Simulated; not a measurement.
## Tuning gaps by epitaxial strain

Plane-wave DFT, PBEsol, scalar-relativistic PAW potentials, cutoff 420 eV, no spin-orbit coupling; no spin polarisation. Equal strain along a and b of the conventional cell, c and the atoms relaxed; gaps sought over the whole zone. A star marks a structure that wasn't matched here to a measured phase, so it may never have been made and needn't be stable; unstarred phases aren't always the most stable ones.

| crystal | strain: gap (eV) |
| --- | --- |
| SnO₂ (P4_2/mnm) | -4.5 %: 1.353; -3.0 %: 1.203; -1.5 %: 1.058; +0.0 %: 0.920; +1.5 %: 0.797; +3.0 %: 0.696; +4.5 %: 0.620 |
| BP (F-43m) | -4.5 %: 0.493; -3.0 %: 0.706; -1.5 %: 0.913; +0.0 %: 1.113; +1.5 %: 0.817; +3.0 %: 0.536; +4.5 %: 0.267 |
| ZnSe (F-43m) | -6.0 %: 1.184; -4.0 %: 1.224; -2.0 %: 1.241; +0.0 %: 1.239; +2.0 %: 1.074; +4.0 %: 0.923; +6.0 %: 0.784 |
| AlGaN₂ (P3m1)* | -6.0 %: 2.762; -4.0 %: 2.870; -2.0 %: 2.883; +0.0 %: 2.816; +2.0 %: 2.574; +4.0 %: 2.236; +6.0 %: 1.913 |

**Question.** What are the slopes on either side of zero strain, and why can they differ?

**Answer.** SnO₂ (P4_2/mnm) -92 and -82; BP (F-43m) +133 and -197; ZnSe (F-43m) -1 and -83; AlGaN₂ (P3m1)* -34 and -121 meV per % (over the first step on the compressive side, then on the tensile side; a positive slope means the gap grows as the plane is stretched). The slope drops from the first side to the second in BP (F-43m), ZnSe (F-43m), AlGaN₂ (P3m1)*. The gap is the smallest distance between any valence top and conduction valley, so its slope drops where another pair takes over. In BP (F-43m), ZnSe (F-43m) the shear part of the strain lowers the cubic symmetry and splits a degenerate band edge or a set of equal valleys, and whichever member moves into the gap sets it on each side of zero. In AlGaN₂ (P3m1)* the strain keeps the symmetry, so nothing splits at zero; most likely two bands or valleys cross within a step of it. Relaxations kept the strained cell's symmetry, so distortions at large strain weren't sought, and coherent films seldom hold more than 2 to 3 %. Splitting by shear is how strain cuts scattering and transport mass in Si and Ge channels; masses under strain weren't computed. The slope of one pair of band edges is as a rule more reliable than the Kohn–Sham gap, while the strain at which pairs cross shifts with the functional.

Cost: about 15 core-minutes for the runs cited, on Intel Xeon Platinum 8488C (Sapphire Rapids), Arm Neoverse V2, Intel Xeon 6975P-C (Granite Rapids) (shared hosts).